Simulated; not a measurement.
## LaOF

The computed numbers are results of PBE with spin–orbit coupling (two-component spinors) in a plane-wave PAW code at 420 eV, 8×8×8 k-mesh, Gaussian smearing of 0.05 eV. The datasets are the program's generated set soft_2.

```xyz
6
Lattice="2.0327 1.1736 6.7916 -2.0327 1.1736 6.7916 0.0000 -2.3472 6.7916" Properties=species:S:1:pos:R:3 pbc="T T T"
La    0.0000    0.0000    4.9157
La    0.0000    0.0000   15.4591
O     0.0000    0.0000    2.5125
O     0.0000    0.0000   17.8623
F     0.0000    0.0000    7.5637
F     0.0000    0.0000   12.8111
```

The chain of runs began from a cell as deposited in COD, expanded in volume.

The run above is the reference. The same cell was run again with other input settings; several of them aren't fit for production, so the rows show the settings' effect and aren't properties of the material.

```tsv
keys changed	outcome	ΔE (meV/atom)	P (GPa)	gap on the mesh (eV)	cell moment (μB)	largest force component (eV/Å)	SCF iterations	rough core-seconds	new warnings
none (reference)	converged	0.0	0.0	4.31	0.00 (no moment typed)	0.003	–	–	–
hamiltonian.hubbard: {"sites": [{"species": "La", "l": "f", "u_eff": 3.0}], "double_counting": "fll"}	converged	–	1.2	4.49	0.00 (no moment typed)	0.051	11	140	–
kpoints.mp_grid.grid: [8, 8, 8] → [12, 12, 12]; scf.convergence.dr2_threshold: 1e-11; scf.n_extra_bands: 16	converged	0.0	0.0	4.24	0.00 (no moment typed)	0.003	15	300	–
scf.mixing.preconditioner: "kerker_dos"; hamiltonian.hubbard: {"sites": [{"species": "La", "l": "f", "u_eff": 5.0}], "double_counting": "fll"}; basis.ecutwfc: 420 → "500 eV"	converged	–	2.0	4.50	0.00 (no moment typed)	0.080	11	240	–
hamiltonian.xc: "pbe" → "lda"; basis.ecutwfc: 420 → "33.1 Ry"; scf.convergence.dr2_threshold: 1e-08	converged	–	-8.1	4.18	0.00 (no moment typed)	0.067	13	120	stress scf threshold loose
scf.occupations.method: "gaussian" → "methfessel_paxton"; accuracy: "high"	converged	0.0	0.0	4.31	0.00 (no moment typed)	0.003	15	140	–
scf.occupations.width: 0.05 → 0.025	converged	0.0	0.0	4.31	0.00 (no moment typed)	0.003	12	90	–
```

These changes also left energy (to 0.1 meV/atom), pressure, gap, moment and forces as in the reference: scf.mixing.preconditioner: "none".

ΔE is the energy with the smearing extrapolated to zero. It is left out where the change alters the Hamiltonian or the spin treatment. The varied runs start from atomic densities (corrected by the program's trained start where that serves), with the default search for lower states unless a row changes it.

Problem. What happens with these changes: scf.occupations.width: 0.05 → 0.1; hamiltonian.hubbard: {"sites": [{"species": "La", "l": "f", "u_eff": 8.0}], "double_counting": "amf"}?

Solution. outcome converged, P (GPa) 0.0, gap on the mesh (eV) 4.33, cell moment (μB) 0.00 (no moment typed), largest force component (eV/Å) 0.006, SCF iterations 12, rough core-seconds 180.

Changing scf.mixing.preconditioner only steers the path to self-consistency, so the energy stays within 0.5 meV/atom.

1 further run (cut off, refused for memory, with changed atoms or starts, or in doubt) is left out.

For this crystal the k-mesh misses a band edge: under PBE+SOC at the relaxed cell a band path gives a gap of 4.24 eV where the mesh alone gives 4.31 eV, so gaps on the mesh are upper bounds.

Of the reference: Kohn–Sham gaps of semilocal functionals lie under measured ones, often by a third or more.

Hardware used for the timed run behind this: 4 threads of Intel Xeon Platinum 8259CL (Skylake/Cascade Lake). The host was shared with other jobs. The program was a development build.
